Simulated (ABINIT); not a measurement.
# BaC2 (I4/mmm) in ABINIT: further runs

Aim: see how the results for BaC2 move with the level of theory and the settings. Levels: PBEsol, LDA. Tasks: single point.

Everything below comes from runs of ABINIT 10.8.3 (patched build). Logs are shortened: lines on timing, memory, paths and dates and some standing lists are left out, and cuts for length are marked. The log counts tension as positive stress, the text compression.

## 1. Starting point

The structure is tetragonal, space group I4/mmm (No. 139). The conventional cell has a = 4.407 Å, b = 4.407 Å, c = 7.269 Å, α = 90.00°, β = 90.00°, γ = 90.00°. Around Ba (site symmetry 4/mmm) lie 10 C at 3.00 to 3.18 Å. C (site symmetry 4mm) has 1 C at 1.26 Å as nearest neighbours.

The cell comes from a database or a generator and needn't be the stable form of this composition.

## 2. Single point, PBEsol

File run.abi:

```
# Pseudopotentials
pp_dirpath "./"
pseudos "Ba.upf, C.upf"

# Structure
acell 9.0471413271 9.0471413271 9.0471413271
rprim
    -0.4602615400     0.4602615400     0.7591565251
     0.4602615400    -0.4602615400     0.7591565251
     0.4602615400     0.4602615400    -0.7591565251
ntypat 2
znucl 56 6
natom 3
typat 1 2 2
xred
     0.0000000000     0.0000000000     0.0000000000
     0.4129920000     0.4129920000     0.0000000000
     0.5870080000     0.5870080000     0.0000000000

# Plane-wave basis
ecut 1115.666836 eV

# k points
kptopt 1
ngkpt 7 7 7
nshiftk 1
shiftk 0.0 0.0 0.0

# Exchange and correlation
ixc -116133

# Bands and occupations
nband 13
occopt 3
tsmear 0.05 eV

# SCF cycle
nstep 100
tolvrs 1.0e-10

# Output
iomode 3
prtwf 0
prteig 0
prtebands 0
enunit 2
prtden 1
prtvha 1
prtvclmb 1
prtpot 1
prtelf 1
```

Potentials or basis: PseudoDojo NC SR PBEsol v0.4 stringent.

Run with:

```bash
mpirun --bind-to none -np 4 abinit run.abi > log 2>&1
```

run.abo:

```text
.Version 10.8.3 of ABINIT
 Symmetries : space group I4/m m m (#139); Bravais tI (body-center tetrag.)
================================================================================
 Values of the parameters that define the memory need of the present run
     intxc =       0    ionmov =       0      iscf =       7    lmnmax =       6
     lnmax =       6     mgfft =      54  mpssoang =       3    mqgrid =    3001
     natom =       3  nloc_mem =       1    nspden =       1   nspinor =       1
    nsppol =       1      nsym =      16    n1xccc =    2501    ntypat =       2
    occopt =       3   xclevel =       2
       mpw =        6009          nfft =      157464          nkpt =          40
================================================================================
================================================================================

--------------------------------------------------------------------------------
------------- Echo of variables that govern the present computation ------------
--------------------------------------------------------------------------------
 -outvars: echo values of preprocessed input variables --------
            acell      9.0471413271E+00  9.0471413271E+00  9.0471413271E+00 Bohr
              amu      1.37327000E+02  1.20110000E+01
             ecut      4.10000000E+01 Hartree
           enunit           2
              ixc     -116133
         kptrlatt        7    0    0      0    7    0      0    0    7
          kptrlen      5.82967168E+01
            natom           3
            nband          13
            ngfft          54      54      54
             nkpt          40
            nstep         100
             nsym          16
           ntypat           2
           occopt           3
        prtebands           0
           prteig           0
           prtelf           1
           prtpot           1
         prtvclmb           1
           prtvha           1
            prtwf           0
            rprim     -4.6026154000E-01  4.6026154000E-01  7.5915652510E-01
                       4.6026154000E-01 -4.6026154000E-01  7.5915652510E-01
                       4.6026154000E-01  4.6026154000E-01 -7.5915652510E-01
          spgroup         139
           tolvrs      1.00000000E-10
           tsmear      1.83746611E-03 Hartree
            typat      1  2  2
           xangst      0.0000000000E+00  0.0000000000E+00  0.0000000000E+00
                       9.1720925849E-17  5.8697924034E-19  3.0020330641E+00
                       1.5681126623E-16 -2.5609018362E-17  4.2669529311E+00
            xcart      0.0000000000E+00  0.0000000000E+00  0.0000000000E+00
                       1.7332742987E-16  1.1092300058E-18  5.6730203121E+00
                       2.9633034663E-16 -4.8394031058E-17  8.0633724318E+00
             xred      0.0000000000E+00  0.0000000000E+00  0.0000000000E+00
                       4.1299200000E-01  4.1299200000E-01  2.0945546957E-17
                       5.8700800000E-01  5.8700800000E-01  2.9771045512E-17
            znucl       56.00000    6.00000

================================================================================

 chkinp: Checking input parameters for consistency.

================================================================================
== DATASET  1 ==================================================================

--- !DatasetInfo
iteration_state: {dtset: 1, }
dimensions: {natom: 3, nkpt: 40, mband: 13, nsppol: 1, nspinor: 1, nspden: 1, mpw: 6009, }
cutoff_energies: {ecut:  41.0, pawecutdg:  -1.0, }
electrons: {nelect:   1.80000000E+01, charge:   0.00000000E+00, occopt:   3.00000000E+00, tsmear:   1.83746611E-03, }
meta: {optdriver: 0, ionmov: 0, optcell: 0, iscf: 7, paral_kgb: 0, }
...

 Real(R)+Recip(G) space primitive vectors, cartesian coordinates (Bohr,Bohr^-1):
 R(1)= -4.1640512  4.1640512  6.8681964  G(1)=  0.0000000  0.1200754  0.0727993
 R(2)=  4.1640512 -4.1640512  6.8681964  G(2)=  0.1200754  0.0000000  0.0727993
 R(3)=  4.1640512  4.1640512 -6.8681964  G(3)=  0.1200754  0.1200754  0.0000000
 Unit cell volume ucvol=  4.7635948E+02 bohr^3
 Angles (23,13,12)=  1.25192029E+02  1.25192029E+02  8.12202093E+01 degrees

 getcut: wavevector=  0.0000  0.0000  0.0000  ngfft=  54  54  54
         ecut(hartree)=     41.000   => boxcut(ratio)=   2.07160

--- Pseudopotential description ------------------------------------------------
- pspini: atom type   1  psp file is ./Ba.upf
12 -116133 2 -1 1936                          pspcod,pspxc,lmax,lloc,mmax
     nproj     2     2     2

- pspini: atom type   2  psp file is ./C.upf
12 -116133 1 -1 1248                          pspcod,pspxc,lmax,lloc,mmax
     nproj     2     2     0

   5.62918521E+02                                ecore*ucvol(ha*bohr**3)
--------------------------------------------------------------------------------

================================================================================

--- !BeginCycle
iteration_state: {dtset: 1, }
solver: {iscf: 7, nstep: 100, nline: 4, wfoptalg: 0, }
tolerances: {tolvrs: 1.00E-10, }
...

     iter   Etot(hartree)      deltaE(h)  residm     vres2
 ETOT  1  -39.911330982630    -3.991E+01 4.215E-02 1.814E+03
 ETOT  2  -40.048487969065    -1.372E-01 1.469E-02 3.029E+02
 ETOT  3  -40.079786946055    -3.130E-02 7.416E-03 8.180E+00
 ETOT  4  -40.080406611476    -6.197E-04 1.580E-03 2.479E-01
 ETOT  5  -40.080423404860    -1.679E-05 3.543E-04 8.742E-03
 ETOT  6  -40.080423575086    -1.702E-07 2.435E-04 7.570E-04
 ETOT  7  -40.080423615653    -4.057E-08 1.562E-04 3.197E-05
 ETOT  8  -40.080423617400    -1.747E-09 1.766E-04 5.759E-07
 ETOT  9  -40.080423617413    -1.332E-11 1.128E-04 5.664E-08
 ETOT 10  -40.080423617418    -4.626E-12 1.214E-04 5.031E-10
 ETOT 11  -40.080423617417     5.826E-13 7.270E-05 8.686E-12

 At SCF step   11       vres2   =  8.69E-12 < tolvrs=  1.00E-10 =>converged.

 Compute ELF
--------------------------------------------------------------------------------

 Compute kinetic energy density

 Compute gradient of the electron density
 Electron Localization Function (ELF) [min:0;max:1]
)     Maximum=    9.5854E-01  at reduced coord.    0.6852    0.6852    0.9815
)     Minimum=    2.4293E-07  at reduced coord.    0.0000    0.0000    0.0000
   Integrated=    1.6595E+02

--------------------------------------------------------------------------------
 End of ELF section

 Cartesian components of stress tensor (hartree/bohr^3)
  sigma(1 1)=  6.85167963E-05  sigma(3 2)=  0.00000000E+00
  sigma(2 2)=  6.85167963E-05  sigma(3 1)=  0.00000000E+00
  sigma(3 3)=  6.44600896E-05  sigma(2 1)=  0.00000000E+00

--- !ResultsGS
iteration_state: {dtset: 1, }
comment   : Summary of ground state results
lattice_vectors:
- [ -4.1640512,   4.1640512,   6.8681964, ]
- [  4.1640512,  -4.1640512,   6.8681964, ]
- [  4.1640512,   4.1640512,  -6.8681964, ]
lattice_lengths: [   9.04714,    9.04714,    9.04714, ]
lattice_angles: [125.192, 125.192,  81.220, ] # degrees, (23, 13, 12)
lattice_volume:   4.7635948E+02
convergence: {deltae:  5.826E-13, res2:  8.686E-12, residm:  7.270E-05, diffor: null, }
etotal    :  -4.00804236E+01
entropy   :   0.00000000E+00
fermie    :   1.34349933E-01
cartesian_stress_tensor: # hartree/bohr^3
- [  6.85167963E-05,   0.00000000E+00,   0.00000000E+00, ]
- [  0.00000000E+00,   6.85167963E-05,   0.00000000E+00, ]
- [  0.00000000E+00,   0.00000000E+00,   6.44600896E-05, ]
pressure_GPa:  -1.9760E+00
xred      :
- [  0.0000E+00,   0.0000E+00,   0.0000E+00, Ba]
- [  4.1299E-01,   4.1299E-01,   2.0946E-17,  C]
- [  5.8701E-01,   5.8701E-01,   2.9771E-17,  C]
cartesian_forces: # hartree/bohr
- [ -2.84762216E-21,  -2.84762216E-21,  -7.22801448E-20, ]
- [ -1.44024233E-20,  -1.44024233E-20,  -1.62218472E-03, ]
- [  1.72500454E-20,   1.72500454E-20,   1.62218472E-03, ]
force_length_stats: {min:   7.23922457E-20, max:   1.62218472E-03, mean:   1.08145648E-03, }
...

 Integrated electronic density in atomic spheres:
 ------------------------------------------------
 Atom  Sphere_radius  Integrated_density
    1        2.00000          5.23136125
    2        2.00000          4.15605597
    3        2.00000          4.15605597
================================================================================

 ----iterations are completed or convergence reached----

 Mean square residual over all n,k,spin=   39.782E-08; max=  72.702E-06
 reduced coordinates (array xred) for    3 atoms
       0.000000000000      0.000000000000      0.000000000000
       0.412992000000      0.412992000000      0.000000000000
       0.587008000000      0.587008000000      0.000000000000
 rms dE/dt=  9.0970E-03; max dE/dt=  1.1141E-02; dE/dt below (all hartree)
    1       0.000000000000      0.000000000000      0.000000000000
    2       0.011141483240      0.011141483240     -0.011141483240
    3      -0.011141483240     -0.011141483240      0.011141483240

 cartesian coordinates (angstrom) at end:
    1      0.00000000000000     0.00000000000000     0.00000000000000
    2      0.00000000000000     0.00000000000000     3.00203306411925
    3      0.00000000000000    -0.00000000000000     4.26695293105559

 cartesian forces (hartree/bohr) at end:
    1     -0.00000000000000    -0.00000000000000    -0.00000000000000
    2     -0.00000000000000    -0.00000000000000    -0.00162218472460
    3      0.00000000000000     0.00000000000000     0.00162218472460
 frms,max,avg= 7.6470521E-04 1.6221847E-03   0.000E+00  0.000E+00  0.000E+00 h/b

 cartesian forces (eV/Angstrom) at end:
    1     -0.00000000000000    -0.00000000000000    -0.00000000000000
    2     -0.00000000000000    -0.00000000000000    -0.08341609242399
    3      0.00000000000000     0.00000000000000     0.08341609242399
 frms,max,avg= 3.9322723E-02 8.3416092E-02   0.000E+00  0.000E+00  0.000E+00 e/A
 length scales=  9.047141327100  9.047141327100  9.047141327100 bohr
              =  4.787541010872  4.787541010872  4.787541010872 angstroms
 Fermi (or HOMO) energy (hartree) =   0.13435   Average Vxc (hartree)=  -0.32419
 Eigenvalues (hartree) for nkpt=  40  k points:
 kpt#   1, nband= 13, wtk=  0.00292, kpt=  0.0000  0.0000  0.0000 (reduced coord)
  -0.85391   -0.34017   -0.30504   -0.30504   -0.30190    0.01085    0.04114    0.07155
   0.07155    0.22136    0.22136    0.24150    0.27566
      occupation numbers for kpt#   1
   2.00000    2.00000    2.00000    2.00000    2.00000    2.00000    2.00000    2.00000
   2.00000    0.00000    0.00000    0.00000    0.00000
 prteigrs : prtvol=0 or 1, do not print more k-points.

 Fermi (or HOMO) energy (eV) =   3.65585   Average Vxc (eV)=  -8.82157
 Eigenvalues (   eV  ) for nkpt=  40  k points:
 kpt#   1, nband= 13, wtk=  0.00292, kpt=  0.0000  0.0000  0.0000 (reduced coord)
 -23.23609   -9.25655   -8.30045   -8.30045   -8.21504    0.29511    1.11954    1.94700
   1.94700    6.02358    6.02358    6.57163    7.50113
 prteigrs : prtvol=0 or 1, do not print more k-points.

--- !EnergyTerms
iteration_state     : {dtset: 1, }
comment             : Components of total free energy in Hartree
kinetic             :  1.43412172565996E+01
hartree             :  6.48078241061609E+00
xc                  : -1.07429156983902E+01
Ewald energy        : -2.98593118103820E+01
psp_core            :  1.18170948379927E+00
local_psp           : -2.50451497888325E+01
non_local_psp       :  3.56324452988520E+00
internal            : -4.00804236167045E+01
'-kT*entropy'       : -7.12641969016910E-10
total_energy        : -4.00804236174171E+01
total_energy_eV     : -1.09064388795608E+03
band_energy         : -3.87463104417422E+00
...

 Cartesian components of stress tensor (hartree/bohr^3)
  sigma(1 1)=  6.85167963E-05  sigma(3 2)=  0.00000000E+00
  sigma(2 2)=  6.85167963E-05  sigma(3 1)=  0.00000000E+00
  sigma(3 3)=  6.44600896E-05  sigma(2 1)=  0.00000000E+00

-Cartesian components of stress tensor (GPa)         [Pressure= -1.9760E+00 GPa]
- sigma(1 1)=  2.01583374E+00  sigma(3 2)=  0.00000000E+00
- sigma(2 2)=  2.01583374E+00  sigma(3 1)=  0.00000000E+00
- sigma(3 3)=  1.89648131E+00  sigma(2 1)=  0.00000000E+00

== END DATASET(S) ==============================================================
================================================================================

 -outvars: echo values of variables after computation  --------
            acell      9.0471413271E+00  9.0471413271E+00  9.0471413271E+00 Bohr
           etotal     -4.0080423617E+01
            fcart     -2.8476221624E-21 -2.8476221624E-21 -7.2280144832E-20
                      -1.4402423270E-20 -1.4402423270E-20 -1.6221847246E-03
                       1.7250045432E-20  1.7250045432E-20  1.6221847246E-03
            rprim     -4.6026154000E-01  4.6026154000E-01  7.5915652510E-01
                       4.6026154000E-01 -4.6026154000E-01  7.5915652510E-01
                       4.6026154000E-01  4.6026154000E-01 -7.5915652510E-01
           strten      6.8516796291E-05  6.8516796291E-05  6.4460089644E-05
                       0.0000000000E+00  0.0000000000E+00  0.0000000000E+00
           xangst      0.0000000000E+00  0.0000000000E+00  0.0000000000E+00
                       9.1720925849E-17  5.8697924034E-19  3.0020330641E+00
                       1.5681126623E-16 -2.5609018362E-17  4.2669529311E+00
             xred      0.0000000000E+00  0.0000000000E+00  0.0000000000E+00
                       4.1299200000E-01  4.1299200000E-01  2.0945546957E-17
                       5.8700800000E-01  5.8700800000E-01  2.9771045512E-17
 Calculation completed.
```

Wall time 32 s (4 MPI ranks of Arm Neoverse V2, shared host); peak memory 0.44 GiB.

What came out:

* Free energy: -1090.6439 eV
* Pressure: -2.0 GPa
* Largest force: 0.083 eV/Å
* Band gap on the k mesh: 1.58 eV, indirect (least direct gap 2.32 eV)
* Valence electrons inside the program's atomic spheres: Ba 5.23; C 4.16

Forces on the atoms (eV/Å):
```
Ba   0.000  0.000  0.000
C    0.000  0.000 -0.083
C    0.000  0.000  0.083
```

Stress tensor (GPa, compression positive):
```
-2.02  0.00  0.00
 0.00 -2.02  0.00
 0.00  0.00 -1.90
```

Caveat: spin-orbit coupling is left out, which moves the levels of the heavy elements; an odd mesh through Γ misses points on the zone boundary, where band edges often lie.

## 3. Single point, LDA

File run.abi:

```
pp_dirpath "./"
pseudos "Ba.upf, C.upf"

acell 4.7875410141 4.7875410141 4.7875410141 Angstrom
rprim
    -0.4602615400     0.4602615400     0.7591565251
     0.4602615400    -0.4602615400     0.7591565251
     0.4602615400     0.4602615400    -0.7591565251
ntypat 2
znucl 56 6
natom 3
typat 1 2 2
xred
     0.0000000000     0.0000000000     0.0000000000
     0.4129920000     0.4129920000     0.0000000000
     0.5870080000     0.5870080000     0.0000000000

ecut 31.0

kptopt 1
ngkpt 7 7 7
nshiftk 1
shiftk 0.0 0.0 0.0

ixc 7

nband 13
occopt 3
tsmear 0.05 eV

nstep 100
tolvrs 1.0e-10

iomode 3
prtwf 0
prtden 0
prteig 0
prtebands 0
enunit 1
```

Potentials or basis: PseudoDojo NC SR LDA v0.4.1 standard.

Run with:

```bash
abinit run.abi > log 2>&1
```

It took 2 min on 1 thread of Arm Neoverse N1, shared host; peak memory 0.11 GiB.

Results (log left out):

```
Free energy                                           : -1094.0204 eV
Largest force                                         : 0.378 eV/Å
Band gap on the k mesh                                : 1.53 eV, indirect (least direct gap 2.28 eV)
Valence electrons inside the program's atomic spheres : Ba 5.24; C 4.15
```

Forces in eV/Å, atoms in the order of the input:
```
Ba   0.000  0.000  0.000
C    0.000  0.000  0.378
C    0.000  0.000 -0.378
```

Levels at points of the mesh, in eV from the valence-band top:
```
           k point  band 5  band 6  band 7  band 8  band 9  band 10  band 11  band 12  band 13
(0.00, 0.00, 0.00)  -10.98   -2.38   -1.71   -0.85   -0.85     3.19     3.19     3.71     4.66
```

Caveat: the cutoff is too short for stress, so the log's stress isn't used; this set's barium file shifts pressures by 1 GPa against other sets; this release of the barium file is off; spin-orbit coupling is left out, which moves the levels of the heavy elements; an odd mesh through Γ misses points on the zone boundary, where band edges often lie.
